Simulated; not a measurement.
# La2Hf2O7: the cost of one run

Computed with an electronic-structure code (DFT PBE, scalar-relativistic, plane waves, PAW, unless a step's input says otherwise).

## (1) The starting structure

It takes space group Fd-3m (No. 227, cubic). Conventional cell: a = 10.739 Å, b = 10.739 Å, c = 10.739 Å, α = 90.00°, β = 90.00°, γ = 90.00°. La (site symmetry -3m) is surrounded by 8 O at 2.33 to 2.64 Å. Hf (site symmetry -3m) has 6 O at 2.08 Å as nearest neighbours. O (site symmetry -43m) is surrounded by 4 La at 2.33 Å. O (site symmetry 2mm) is surrounded by 2 Hf at 2.08 Å and 2 La at 2.64 Å.

As a file:

```
La Hf O
1.0
     0.00000    5.36941    5.36941
     5.36941    0.00000    5.36941
     5.36941    5.36941    0.00000
La Hf O
4 4 14
Direct
  0.62500 0.12500 0.62500
  0.62500 0.62500 0.12500
  0.12500 0.62500 0.62500
  0.62500 0.62500 0.62500
  0.12500 0.62500 0.12500
  0.12500 0.12500 0.62500
  0.62500 0.12500 0.12500
  0.12500 0.12500 0.12500
  0.50000 0.50000 0.50000
  0.75000 0.75000 0.75000
  0.79554 0.79554 0.20446
  0.04554 0.04554 0.45446
  0.20446 0.79554 0.20446
  0.20446 0.79554 0.79554
  0.79554 0.20446 0.20446
  0.79554 0.20446 0.79554
  0.20446 0.20446 0.79554
  0.45446 0.04554 0.04554
  0.04554 0.45446 0.45446
  0.45446 0.45446 0.04554
  0.45446 0.04554 0.45446
  0.04554 0.45446 0.04554
```

The structure comes from the Materials Project (structure only).

(A quick probe on a coarse mesh, which set the mesh and smearing, is not shown.)

## (3) Relaxing cell and atoms

input.yaml

```yaml
crystal:
  lattice:
    - [0.0, 5.36941035, 5.36941035]
    - [5.36941035, 0.0, 5.36941035]
    - [5.36941035, 5.36941035, 0.0]
  atoms:
    - { symbol: La, position: [0.625, 0.125, 0.625] }
    - { symbol: La, position: [0.625, 0.625, 0.125] }
    - { symbol: La, position: [0.125, 0.625, 0.625] }
    - { symbol: La, position: [0.625, 0.625, 0.625] }
    - { symbol: Hf, position: [0.125, 0.625, 0.125] }
    - { symbol: Hf, position: [0.125, 0.125, 0.625] }
    - { symbol: Hf, position: [0.625, 0.125, 0.125] }
    - { symbol: Hf, position: [0.125, 0.125, 0.125] }
    - { symbol: O, position: [0.5, 0.5, 0.5] }
    - { symbol: O, position: [0.75, 0.75, 0.75] }
    - { symbol: O, position: [0.79554137, 0.79554137, 0.20445863] }
    - { symbol: O, position: [0.04554137, 0.04554137, 0.45445863] }
    - { symbol: O, position: [0.20445863, 0.79554137, 0.20445863] }
    - { symbol: O, position: [0.20445863, 0.79554137, 0.79554137] }
    - { symbol: O, position: [0.79554137, 0.20445863, 0.20445863] }
    - { symbol: O, position: [0.79554137, 0.20445863, 0.79554137] }
    - { symbol: O, position: [0.20445863, 0.20445863, 0.79554137] }
    - { symbol: O, position: [0.45445863, 0.04554137, 0.04554137] }
    - { symbol: O, position: [0.04554137, 0.45445863, 0.45445863] }
    - { symbol: O, position: [0.45445863, 0.45445863, 0.04554137] }
    - { symbol: O, position: [0.45445863, 0.04554137, 0.45445863] }
    - { symbol: O, position: [0.04554137, 0.45445863, 0.04554137] }
basis:
  ecutwfc: 420
kpoints:
  mp_grid: { grid: [4, 4, 4] }
hamiltonian:
  xc: pbe
scf:
  occupations: { method: gaussian, width: 0.02 }
output:
  forces: true
  stress: true
  eigenvalues: true
relax:
  adjacent_minimum: "off"
  f_tol: 0.005
  max_steps: 80
  cell: { stress_tol: 0.05 }
```

On the command line:

```
dft run input.yaml --threads 8 --pin off --max-ram 22528MiB --backend cpu --events-out ev --progress --plain --runs-dir out
```

What time and memory should one allow on 8 threads of Intel Xeon at 2.70GHz, shared host?

About 42 s, with a peak of 1.9 GiB.
